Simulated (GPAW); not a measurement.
Runs of GPAW 26.7.0 on BaTiO3. Symmetry: R3m, No. 160, trigonal system. The conventional cell has a = 5.655 Å, b = 5.655 Å, c = 6.955 Å, α = 90.00°, β = 90.00°, γ = 120.00°. Around Ba (site symmetry 3m) lie 12 O at 2.79 to 2.89 Å. Ti (site symmetry 3m) is surrounded by 6 O at 1.87 to 2.14 Å. Around O (site symmetry m) lie 2 Ti at 1.87 to 2.14 Å. 

```csv
task,level,potentials or basis,cell,k mesh,cutoff (eV),smearing,maxiter,optimizer,fmax,max steps,target pressure,gap on the mesh (eV),pressure (GPa),largest force (eV/Å)
relaxation of cell and atoms,PBEsol,"PAW data sets generated in the run's folder for this functional, pw",relaxed to 10 GPa,4 × 4 × 4,800,fermi-dirac 0.05 eV,150,BFGS,0.02 eV/Å,60,10 GPa,1.98,10.0,0.02
relaxation of cell and atoms,PBEsol,"PAW data sets generated in the run's folder for this functional, pw",relaxed to 30 GPa,4 × 4 × 4,800,fermi-dirac 0.05 eV,150,BFGS,0.02 eV/Å,60,30 GPa,1.93,30.1,0.02
dielectric tensor,PBE,"GPAW PAW data sets (gpaw-data 1.2.1), pw",as given,6 × 6 × 6,600,fermi-dirac 0.001 eV,150,-,-,-,-,2.42,-,-
single point,PBE,"GPAW PAW data sets (gpaw-data 1.2.1), pw",as given,6 × 6 × 6,600,fermi-dirac 0.05 eV,120,-,-,-,-,2.42,2.1,0.25
relaxation of cell and atoms,PBEsol,"PAW data sets generated in the run's folder for this functional, pw",relaxed to 5 GPa,4 × 4 × 4,800,fermi-dirac 0.05 eV,150,BFGS,0.02 eV/Å,60,5 GPa,(b),4.9,0.02
relaxation of cell and atoms,PBEsol,"PAW data sets generated in the run's folder for this functional, pw",relaxed,4 × 4 × 4,800,fermi-dirac 0.05 eV,150,BFGS,0.02 eV/Å,60,-,2.29,-0.2,0.02
relaxation of cell and atoms,PBEsol,"PAW data sets generated in the run's folder for this functional, pw",relaxed to 2 GPa,4 × 4 × 4,800,fermi-dirac 0.05 eV,150,BFGS,0.02 eV/Å,60,2 GPa,(a),2.1,0.01
relaxation of cell and atoms,PBEsol,"PAW data sets generated in the run's folder for this functional, pw",relaxed to 20 GPa,4 × 4 × 4,800,fermi-dirac 0.05 eV,150,BFGS,0.02 eV/Å,60,20 GPa,1.92,20.0,0.02
```

Alike in all rows: no spin polarisation.

Q: Estimate the missing entries.

A: (a) 2.23; (b) 2.11.

Caveats: spin-orbit coupling is left out, which moves the levels of the heavy elements; the real-space grid changes only in steps as the cell moves (some runs); the long-wavelength limit can be off by several per cent where d states take part (some runs); the cutoff is short for stress and forces, so pressures can be off by a GPa or more (some runs).

A k mesh can miss the band edges, and the runs leave out spin-orbit coupling on Ba.

Timing: 8 timed runs behind this (inputs of 5 atoms) needed 33 s to 10 min of wall time each (median 4.5 min), on one thread of AMD EPYC 7R43 (Zen 3) or Arm Neoverse V1. For example: PBE single point, 33 s; PBEsol cell relaxation (6 runs), 2.5 to 6.4 min each. This isn't a like-for-like benchmark. The hosts were shared with other jobs, which can slow a run.
